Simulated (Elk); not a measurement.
## LaS (Fm-3m): loss function against momentum transfer

```
La S
1.0
     0.00000    2.92700    2.92700
     2.92700    0.00000    2.92700
     2.92700    2.92700    0.00000
La S
1 1
Direct
  0.00000 0.00000 0.00000
  0.50000 0.50000 0.50000
```

Conventional cell: a = 5.854 Å, b = 5.854 Å, c = 5.854 Å, α = 90.00°, β = 90.00°, γ = 90.00°. Around La (atom 1) lie 6 S at 2.93 Å. S (atom 2) is surrounded by 6 La at 2.93 Å.

Computed, not measured; unless marked otherwise by LDA, all-electron APW+lo in Elk 11.2.3 with local patches, scalar-relativistic. k mesh 8×8×8, line width of 0.190 eV, RKmax 7.5. Cell and positions are as listed in the database, not relaxed. The structure is one entry of a database and needn't be the stable phase.

Random-phase approximation with local fields up to 2.2 bohr⁻¹ and an energy cutoff (emaxrf) of 31 eV, q along [111], window to 20 eV, curves smoothed by a further Gaussian of 0.3 eV.

(1) Where does the highest loss peak inside the window lie at each momentum transfer?

(2) Tabulate −Im 1/ε(q, E).

Results:

(1) 

```csv
q (Å⁻¹),peak (eV),height
0.232,14.23,1.14
0.465,14.25,1.00
0.697,13.32,0.85
```

The highest peak can change from one feature to another as q grows.

(2) 

| E (eV) | q = 0.23 | q = 0.46 | q = 0.70 |
| --- | --- | --- | --- |
| 0.6 | 0.016 | 0.023 | 0.019 |
| 1.0 | 0.025 | 0.032 | 0.032 |
| 1.4 | 0.052 | 0.049 | 0.050 |
| 1.8 | 0.122 | 0.082 | 0.070 |
| 2.2 | 0.185 | 0.126 | 0.085 |
| 2.6 | 0.190 | 0.137 | 0.092 |
| 3.0 | 0.214 | 0.117 | 0.086 |
| 3.4 | 0.225 | 0.126 | 0.083 |
| 3.8 | 0.176 | 0.169 | 0.095 |
| 4.2 | 0.120 | 0.179 | 0.118 |
| 4.6 | 0.092 | 0.136 | 0.139 |
| 5.0 | 0.096 | 0.112 | 0.133 |
| 5.4 | 0.117 | 0.119 | 0.127 |
| 5.8 | 0.129 | 0.133 | 0.138 |
| 6.2 | 0.134 | 0.135 | 0.147 |
| 6.6 | 0.140 | 0.134 | 0.145 |
| 7.0 | 0.144 | 0.136 | 0.142 |
| 7.4 | 0.140 | 0.138 | 0.141 |
| 7.8 | 0.140 | 0.142 | 0.142 |
| 8.2 | 0.147 | 0.153 | 0.145 |
| 8.6 | 0.169 | 0.176 | 0.162 |
| 9.0 | 0.198 | 0.204 | 0.196 |
| 9.4 | 0.224 | 0.236 | 0.251 |
| 9.8 | 0.293 | 0.309 | 0.340 |
| 10.2 | 0.379 | 0.390 | 0.417 |
| 10.6 | 0.462 | 0.463 | 0.468 |
| 11.0 | 0.608 | 0.631 | 0.537 |
| 11.4 | 0.821 | 0.739 | 0.556 |
| 11.8 | 0.886 | 0.728 | 0.589 |
| 12.2 | 0.890 | 0.809 | 0.647 |
| 12.6 | 0.972 | 0.878 | 0.727 |
| 13.0 | 0.987 | 0.921 | 0.823 |
| 13.4 | 1.007 | 0.962 | 0.854 |
| 13.8 | 1.088 | 0.975 | 0.809 |
| 14.2 | 1.144 | 1.002 | 0.786 |
| 14.6 | 1.109 | 0.963 | 0.752 |
| 15.0 | 1.029 | 0.852 | 0.665 |
| 15.4 | 0.895 | 0.760 | 0.596 |
| 15.8 | 0.770 | 0.688 | 0.579 |
| 16.2 | 0.659 | 0.634 | 0.586 |
| 16.6 | 0.588 | 0.593 | 0.584 |
| 17.0 | 0.571 | 0.589 | 0.590 |
| 17.4 | 0.570 | 0.603 | 0.613 |
| 17.8 | 0.622 | 0.640 | 0.636 |
| 18.2 | 0.750 | 0.734 | 0.704 |
| 18.6 | 0.881 | 0.838 | 0.801 |
| 19.0 | 0.926 | 0.884 | 0.833 |
| 19.4 | 0.884 | 0.859 | 0.834 |
| 19.8 | 0.828 | 0.809 | 0.824 |

Keep in mind: this read-out of Elk was held against a second program or published values on a few crystals only; spectra summed at the mesh points alone; local fields cut at few waves; the k mesh is coarse, so small wiggles aren't features, and a higher peak can lie above the window.

Timing: 3 timed runs behind this (inputs of 2 atoms) needed 8 to 8.1 min of wall time each, on one thread of Arm Neoverse N1. Launch command: `OMP_NUM_THREADS=1 elk`. The hosts were shared with other jobs, which can slow a run.
